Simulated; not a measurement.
**NbRu under pressure: fit and missing row**

NbRu, Pm-3m, a = 3.159 Å. The structure is a COD entry; whether it is the stable form wasn't checked. The program: r2SCAN, PAW, 500 eV, Γ-centred 14×14×14 mesh on 2 atoms, Gaussian smearing 0.10 eV; no spin polarisation. Cell and atoms are relaxed at each pressure, and no other structure is tried, so the rows at high pressure may lie past a change of phase.

```tsv
V (Å³/atom)	P (GPa)
13.298	59.99
14.281	30.00
14.929	15.00
15.287	8.00
15.571	3.01
15.758	-0.02
?	-3.00
```

Q: Take V0 = 15.758 Å³/atom, count pressures from its P0 = -0.02 GPa, fit the third-order Birch–Murnaghan form to the other rows, and predict the missing volume.

A: With the Eulerian strain f = ½[(V0/V)^(2/3) − 1] and y = (P − P0)/[3f(1 + 2f)^(5/2)], the form is the line y = B0 + 1.5 B0 (B0′ − 4) f. Rows (f, y): 0.05990, 251.7; 0.03391, 250.4; 0.01834, 249.5; 0.01022, 248.7; 0.00400, 247.5. Means f = 0.02527, y = 249.56; Σ(Δf)² = 0.002001, ΣΔfΔy = 0.1385; the slope is their ratio. y = 247.8 + 69.24 f GPa, so B0 = 247.8 GPa and B0′ = 4 + 2 × (69.24)/(3 × 247.8) = 4.19. P = -3.00 GPa is met at f = -0.00410 (y = 247.52), so V = V0 (1 + 2f)^(−3/2) = 15.954 Å³/atom. The run gave 15.954 Å³/atom, the same to the digits shown.

Timing: 7 of the runs behind this (inputs of 2 atoms) took 36 to 51 s of wall time each (median 38 s), on one thread of Arm Neoverse V1. Among them: r2SCAN cell relaxation, 50 s. Launch command: `dft run input.yaml --threads 1 --pin off --max-ram 2560MiB --backend cpu --events-out ev --progress --plain --runs-dir out`. The hosts were shared with other jobs. The program was a development build.
